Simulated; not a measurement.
# MgTe under changes of volume

One of the cells (26.262 Å³/atom); the others are scaled copies at fixed shape and fractional positions:

```
Te Mg
1.0
     0.00000    2.97240    2.97240
     2.97240    0.00000    2.97240
     2.97240    2.97240    0.00000
Te Mg
1 1
Direct
  0.50000 0.50000 0.50000
  0.00000 0.00000 0.00000
```

The cell comes from a database or a generator and needn't be the stable form of this composition.

| Item | Value |
| --- | --- |
| Program | unnamed code |
| Functional | PBE0 |
| Potentials or basis | built-in PAW |
| Cutoff | 420 eV (not typed: the program's choice for these potentials) |
| k mesh | 4 × 4 × 4 |
| Occupations | fermi-dirac, width 0.05 eV |
| Spin | no spin polarisation |

| volume (Å³/atom) | energy over the lowest point (meV/atom) | pressure (GPa) | gap on the mesh (eV) |
| --- | --- | --- | --- |
| 24.686 | 17.33 | 3.6 | 1.80 |
| 25.211 | ? | ? | ? |
| 25.736 | 1.96 | 1.1 | 1.77 |
| 26.262 | 0.00 | 0.1 | 1.75 |
| 26.787 | 1.35 | -0.9 | 1.73 |
| 27.312 | 5.67 | -1.8 | 1.71 |
| 27.837 | 12.74 | -2.5 | 1.70 |

Question: What does the run at 25.211 Å³/atom give?

Answer: Energy over the lowest point 7.62 meV/atom; pressure 2.3 GPa; gap on the mesh 1.78 eV.

Worked out: A Birch-Murnaghan fit of order 3 (a polynomial in V^(-2/3)) to the other rows has its minimum at 26.30 Å³/atom with B0 = V·E''(V) = 50 GPa and B' = 4.1. It gives 7.61 meV/atom at 25.211 Å³/atom, against the run's 7.62, and -dE/dV = 2.3 GPa, against 2.3. A straight line through the other rows of the gap, of slope -0.87 eV per unit of ln V, gives 1.78 eV, against the run's 1.78.

Energies are extrapolated to zero smearing.

Caveats: all runs use coarse meshes; spin-orbit coupling is left out, which moves the levels of the heavy elements; the PAW data sets come from PBE, with cores solved anew for the run's functional, which leaves a small shift of forces and pressure; the thresholds are loose for stress.

A mesh can miss the band edges.

Time and hardware: 7 timed runs behind this (PBE0 single point; inputs of 2 atoms) took 7.9 to 8.5 s of wall time each (median 8.2 s), on 2 threads of Arm Neoverse V1. Launch command: `dft run input.yaml --threads 2 --pin off --max-ram 5632MiB --backend cpu --events-out ev --progress --plain --runs-dir out`. The hosts were shared, so the times are rough. The program was a development build.
